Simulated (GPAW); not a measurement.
# SrAl2H2 (P-3m1) in GPAW: convergence with plane-wave cutoff (eV)

Aim: find how far plane-wave cutoff (eV) must go before the results for SrAl2H2 settle, at r2SCAN. This setting moves, with any that are tied to it; all else stays.

All numbers are computed with GPAW 26.7.0; they aren't measurements. Logs are shortened: lines on timing, memory, paths and dates and some standing lists are left out, and cuts for length are marked. The log counts tension as positive stress, the text compression.

**1. The crystal as given**

It takes space group P-3m1 (No. 164, trigonal). Conventional cell: a = 4.525 Å, b = 4.525 Å, c = 4.721 Å, α = 90.00°, β = 90.00°, γ = 120.00°. Around Sr (site symmetry -3m) lie 6 H at 2.65 Å. Al (site symmetry 3m) has 1 H at 1.71 Å as nearest neighbours. H (site symmetry 3m) has 1 Al at 1.71 Å as nearest neighbours.

**2. With plane-wave cutoff (eV) 200**

run.py reads:

```python
from ase import Atoms
from ase.dft.bandgap import bandgap
from ase.io import write
from ase.units import GPa
from gpaw import GPAW, PW

atoms = Atoms(['Sr', 'Al', 'Al', 'H', 'H'],
              cell=[[4.5253, 0.0, 0.0],
                    [-2.26265, 3.9190247597, 0.0],
                    [0.0, 0.0, 4.7214]],
              scaled_positions=[[0.0, 0.0, 0.0],
                                [0.6666666667, 0.3333333333, 0.5411],
                                [0.3333333333, 0.6666666667, 0.4589],
                                [0.6666666667, 0.3333333333, 0.9024],
                                [0.3333333333, 0.6666666667, 0.0976]],
              pbc=True)

calc = GPAW(mode=PW(200),
            xc='MGGA_X_R2SCAN+MGGA_C_R2SCAN',
            kpts={'size': (5, 5, 4), 'gamma': True},
            occupations={'name': 'fermi-dirac', 'width': 0.05},
            nbands=21,
            convergence={'density': 1e-05, 'energy': 1e-05},
            maxiter=100,
            txt='gpaw.txt')
atoms.calc = calc
energy = atoms.get_potential_energy()
forces = atoms.get_forces()
stress = atoms.get_stress()
calc.write('gs.gpw')
write('result.traj', atoms)
print(f'Energy: {energy:.6f} eV')
print('Forces (eV/A):')
print(forces.round(4))
print('Stress (GPa):', (stress / GPa).round(3))
print('Fermi level:', round(calc.get_fermi_level(), 4), 'eV')
print(f'Gap: {bandgap(calc)[0]:.4f} eV, direct: {bandgap(calc, direct=True)[0]:.4f} eV')
```

Potentials or basis: GPAW PAW data sets (gpaw-data 1.2.1), pw.

On the command line:

```sh
$ OMP_NUM_THREADS=1 python run.py
```

Wall time 12 s (1 thread of Arm Neoverse V1, shared host); peak memory 0.2 GiB.

Results:

```
Free energy            : -33.9875 eV
Pressure               : -1.3 GPa
Largest force          : 0.082 eV/Å
Band gap on the k mesh : none (metal or under the smearing width)
```

**3. With plane-wave cutoff (eV) 250**

Edit run.py of step 2 so:

```diff
@@ -17,3 +17,3 @@
 
-calc = GPAW(mode=PW(200),
+calc = GPAW(mode=PW(250),
             xc='MGGA_X_R2SCAN+MGGA_C_R2SCAN',
```

Potentials or basis: GPAW PAW data sets (gpaw-data 1.2.1), pw.

On the command line:

```sh
$ OMP_NUM_THREADS=1 python run.py
```

It took 23 s on 1 thread of Arm Neoverse V1, shared host; peak memory 0.21 GiB.

Results:

| Item | Value |
| --- | --- |
| Free energy | -34.3161 eV |
| Pressure | -1.1 GPa |
| Largest force | 0.034 eV/Å |
| Band gap on the k mesh | none (metal or under the smearing width) |

**4. With plane-wave cutoff (eV) 300**

Edit run.py of step 3 so:

```diff
@@ -17,3 +17,3 @@
 
-calc = GPAW(mode=PW(250),
+calc = GPAW(mode=PW(300),
             xc='MGGA_X_R2SCAN+MGGA_C_R2SCAN',
```

On the command line:

```sh
$ OMP_NUM_THREADS=1 python run.py
```

It took 18 s on 1 thread of Arm Neoverse V1, shared host; peak memory 0.22 GiB.

Results:

```yaml
Free_energy: -34.4909 eV
Pressure: -0.5 GPa
Largest_force: 0.013 eV/Å
Band_gap_on_the_k_mesh: none (metal or under the smearing width)
```

**5. With plane-wave cutoff (eV) 350**

Edit run.py of step 4 so:

```diff
@@ -17,3 +17,3 @@
 
-calc = GPAW(mode=PW(300),
+calc = GPAW(mode=PW(350),
             xc='MGGA_X_R2SCAN+MGGA_C_R2SCAN',
```

On the command line:

```sh
$ OMP_NUM_THREADS=1 python run.py
```

It took 25 s on 1 thread of Arm Neoverse V1, shared host; peak memory 0.22 GiB.

What came out:

| Quantity | Value |
| --- | --- |
| Free energy | -34.5687 eV |
| Pressure | -0.3 GPa |
| Largest force | 0.030 eV/Å |
| Band gap on the k mesh | none (metal or under the smearing width) |

**6. With plane-wave cutoff (eV) 400**

Edit run.py of step 5 so:

```diff
@@ -17,3 +17,3 @@
 
-calc = GPAW(mode=PW(350),
+calc = GPAW(mode=PW(400),
             xc='MGGA_X_R2SCAN+MGGA_C_R2SCAN',
```

Potentials or basis: GPAW PAW data sets (gpaw-data 1.2.1), pw.

On the command line:

```sh
$ OMP_NUM_THREADS=1 python run.py
```

Wall time 38 s (1 thread of Arm Neoverse V1, shared host); peak memory 0.23 GiB.

What came out:

```
Free energy            : -34.6136 eV
Pressure               : -0.1 GPa
Largest force          : 0.038 eV/Å
Band gap on the k mesh : none (metal or under the smearing width)
```

**7. With plane-wave cutoff (eV) 500**

Edit run.py of step 6 so:

```diff
@@ -17,3 +17,3 @@
 
-calc = GPAW(mode=PW(400),
+calc = GPAW(mode=PW(500),
             xc='MGGA_X_R2SCAN+MGGA_C_R2SCAN',
```

On the command line:

```sh
$ OMP_NUM_THREADS=1 python run.py
```

Run time: 43 s. Hardware: 1 thread of Arm Neoverse V1, shared host; peak memory 0.24 GiB.

Results (log left out):

* Free energy: -34.6616 eV
* Pressure: 0.0 GPa
* Largest force: 0.045 eV/Å
* Band gap on the k mesh: none (metal or under the smearing width)

**8. With plane-wave cutoff (eV) 600**

Edit run.py of step 7 so:

```diff
@@ -17,3 +17,3 @@
 
-calc = GPAW(mode=PW(500),
+calc = GPAW(mode=PW(600),
             xc='MGGA_X_R2SCAN+MGGA_C_R2SCAN',
```

On the command line:

```sh
$ OMP_NUM_THREADS=1 python run.py
```

Wall time 65 s (1 thread of Arm Neoverse V1, shared host); peak memory 0.26 GiB.

The run converged. Its results:

* Free energy: -34.6797 eV
* Pressure: 0.1 GPa
* Largest force: 0.047 eV/Å
* Band gap on the k mesh: none (metal or under the smearing width)

**9. With plane-wave cutoff (eV) 800**

Edit run.py of step 8 so:

```diff
@@ -17,3 +17,3 @@
 
-calc = GPAW(mode=PW(600),
+calc = GPAW(mode=PW(800),
             xc='MGGA_X_R2SCAN+MGGA_C_R2SCAN',
```

Potentials or basis: GPAW PAW data sets (gpaw-data 1.2.1), pw.

On the command line:

```sh
$ OMP_NUM_THREADS=1 python run.py
```

Wall time 83 s (1 thread of Arm Neoverse V1, shared host); peak memory 0.3 GiB.

It converged, with:

- Free energy: -34.6872 eV
- Pressure: 0.2 GPa
- Largest force: 0.047 eV/Å
- Band gap on the k mesh: none (metal or under the smearing width)

**10. With plane-wave cutoff (eV) 1000**

Edit run.py of step 9 so:

```diff
@@ -17,3 +17,3 @@
 
-calc = GPAW(mode=PW(800),
+calc = GPAW(mode=PW(1000),
             xc='MGGA_X_R2SCAN+MGGA_C_R2SCAN',
```

Potentials or basis: GPAW PAW data sets (gpaw-data 1.2.1), pw.

On the command line:

```sh
$ OMP_NUM_THREADS=1 python run.py
```

gpaw.txt:

```text
__  _  _
 | _ |_)|_||  |
 |__||  | ||/\| - 26.7.0

Input parameters:
  mode=PW(ecut=1000.0),
  convergence={'density': 1e-05, 'energy': 1e-05},
  kpts=MonkhorstPack(size=(5, 5, 4), gamma=True),
  maxiter=100,
  nbands=21,
  occupations=Occupations(name='fermi-dirac', width=0.05),
  xc=XC(name='MGGA_X_R2SCAN+MGGA_C_R2SCAN')

Diagonalizing LCAO Hamiltonian
Converting LCAO to pw mode

             H

         Al  Al

         H

       Sr

Atoms  # Å, Bohr magnetons
|   | symbol |         x |        y |        z |    initial magnetic moments |
|---|--------|-----------|----------|----------|-----------------------------|
| 0 |     Sr |  0.000000 | 0.000000 | 0.000000 | ( 0.0000,  0.0000,  0.0000) |
| 1 |     Al |  2.262650 | 1.306342 | 2.554750 | ( 0.0000,  0.0000,  0.0000) |
| 2 |     Al | -0.000000 | 2.612683 | 2.166650 | ( 0.0000,  0.0000,  0.0000) |
| 3 |      H |  2.262650 | 1.306342 | 4.260591 | ( 0.0000,  0.0000,  0.0000) |
| 4 |      H | -0.000000 | 2.612683 | 0.460809 | ( 0.0000,  0.0000,  0.0000) |

Unit cell  # Å
| periodic |         x |        y |        z |  lengths |     angles |
|----------|-----------|----------|----------|----------|------------|
|      yes |  4.525300 | 0.000000 | 0.000000 | 4.525300 |  90.000000 |
|      yes | -2.262650 | 3.919025 | 0.000000 | 4.525300 |  90.000000 |
|      yes |  0.000000 | 0.000000 | 4.721400 | 4.721400 | 120.000000 |

Number of symmetries: 12
Symmetry operations  # r_c * U_cc + t_c -> r_c
|    | kind |            matrix            |
|----|------|------------------------------|
|  0 |  σ   |  1, 1, 0,  0,-1, 0,  0, 0, 1 |
|  1 |  S6  |  1, 1, 0, -1, 0, 0,  0, 0,-1 |
|  2 |  E   |  1, 0, 0,  0, 1, 0,  0, 0, 1 |
|  3 |  C2  |  1, 0, 0, -1,-1, 0,  0, 0,-1 |
|  4 |  C2  |  0, 1, 0,  1, 0, 0,  0, 0,-1 |
|  5 |  C3  |  0, 1, 0, -1,-1, 0,  0, 0, 1 |
|  6 |  S6  |  0,-1, 0,  1, 1, 0,  0, 0,-1 |
|  7 |  σ   |  0,-1, 0, -1, 0, 0,  0, 0, 1 |
|  8 |  σ   | -1, 0, 0,  1, 1, 0,  0, 0, 1 |
|  9 |  i   | -1, 0, 0,  0,-1, 0,  0, 0,-1 |
| 10 |  C3  | -1,-1, 0,  1, 0, 0,  0, 0, 1 |
| 11 |  C2  | -1,-1, 0,  0, 1, 0,  0, 0,-1 |

BZ-sampling:
  Number of BZ points: 100
  Number of IBZ points: 17
[... 130 lines left out ...]
  History deletion threshold: 6.0
  Fourier metric: weight=20.0, sigma=0.015

occupation numbers:
  Fermi-Dirac:
    width: 0.0500  # eV

poisson solver:
  ecut: 8000.0  # eV

xc functional:
  name: MGGA_X_R2SCAN+MGGA_C_R2SCAN with 2 nearest neighbor stencil

convergence criteria:
- Maximum integral of absolute [dens]ity change: 1e-05 electrons / valence electron
- Maximum [total energy] change in last 3 cyles: 1e-05 eV / valence electron
- Maximum integral of absolute [eigenst]ate change: 4e-08 eV^2 / valence electron
maximum number of iterations: 100

SCF iterations
|iter     | |      energy | eigst |  dens |
|---------|-|-------------|-------|-------|
|iter:   1| |  -38.822291 | -0.05 |       |
|iter:   2| |  -35.267152 | -1.65 | -0.94 |
|iter:   3| |  -34.915253 | -1.34 | -0.93 |
|iter:   4| |  -34.681568 | -2.27 | -1.20 |
|iter:   5| |  -34.684800 | -3.62 | -1.87 |
|iter:   6| |  -34.685942 | -4.26 | -2.21 |
|iter:   7| |  -34.686043 | -5.34 | -2.90 |
|iter:   8| |  -34.686045c| -6.77 | -3.74 |
|iter:   9| |  -34.686046c| -7.60c| -4.21 |
|iter:  10| |  -34.686046c| -7.74c| -4.98 |
|iter:  11| |  -34.686046c| -8.71c| -5.72c|

Converged in 11 steps
Energy contributions relative to reference atoms: (reference = -99728.596862)

Energy contributions:
  Kinetic:          13.350666
  Coulomb:          -9.019921
  Zero:             -0.326347
  External:          0.000000
  Xc:              -38.688446
  Entropy:          -0.003997
  Spinorbit:         0.000000
  ----------------------------
  Free energy:     -34.688044
  Extrapolated:    -34.686046

dipole moment: (-8.887981, -15.394435, -18.546269)  # |e|*Ang

Fermi level: 5.155
Eigenvalues  # (at kpt = [0.000, 0.000, 0.000])
| band index |      eig [eV] | occ [0-2] |
|------------|---------------|-----------|
|          0 |       -32.032 |     2.000 |
|          1 |       -13.467 |     2.000 |
|          2 |       -13.408 |     2.000 |
|          3 |       -13.408 |     2.000 |
|          4 |        -4.109 |     2.000 |
|          5 |         0.492 |     2.000 |
[... 9 lines left out ...]
|         15 |         9.906 |     0.000 |
|         16 |         9.906 |     0.000 |
|        ... |               |           |
|         20 |        12.572 |     0.000 |

No gap
No difference between direct/indirect transitions

Forces  # eV/Ang
|        x |        y |        z |
|----------|----------|----------|
|  0.00000 |  0.00000 |  0.00000 |  # Sr   0
|  0.00000 | -0.00000 |  0.02299 |  # Al   1
| -0.00000 |  0.00000 | -0.02299 |  # Al   2
|  0.00000 | -0.00000 | -0.04733 |  # H    3
|  0.00000 |  0.00000 |  0.04733 |  # H    4

Stress tensor  # eV/Ang^3
|         x |         y |         z |
|-----------|-----------|-----------|
| -0.001115 | -0.000000 |  0.000000 |
| -0.000000 | -0.001115 |  0.000000 |
|  0.000000 |  0.000000 | -0.001647 |

# Writing to gs.gpw (mode='')
```

Run time: 2.4 min. Hardware: 1 thread of Arm Neoverse V1, shared host; peak memory 0.34 GiB.

What came out:

* Free energy: -34.6880 eV
* Pressure: 0.2 GPa
* Largest force: 0.047 eV/Å
* Band gap on the k mesh: none (metal or under the smearing width)

**11. Summary**

```
plane-wave cutoff (eV)  energy less the tightest run, at zero smearing (meV/atom)  pressure (GPa)  largest force (eV/Å)  SCF cycles  CPU time (s)  peak memory (GiB)
                   200                                                     140.11           -1.32                 0.082          11            12                0.2
                   250                                                      74.39           -1.15                 0.034          11            23               0.21
                   300                                                      39.43           -0.55                 0.013          10            18               0.22
                   350                                                      23.88           -0.26                 0.030          11            25               0.22
                   400                                                      14.88           -0.13                 0.038          11            38               0.23
                   500                                                       5.30            0.04                 0.045          11            43               0.24
                   600                                                       1.68            0.14                 0.047          11            65               0.26
                   800                                                       0.16            0.20                 0.047          11            83                0.3
                  1000                                                       0.00            0.21                 0.047          11           140               0.34
```

Against the tightest run, the energy stays within 1 meV/atom from 800 on; the pressure stays within 0.1 GPa from 600 on; the largest force stays within 0.005 eV/Å from 500 on. The tightest run that finished is the yardstick and may itself not be fully converged.

Caveats: the PAW data sets were made with another functional, which shifts forces and pressure a little.
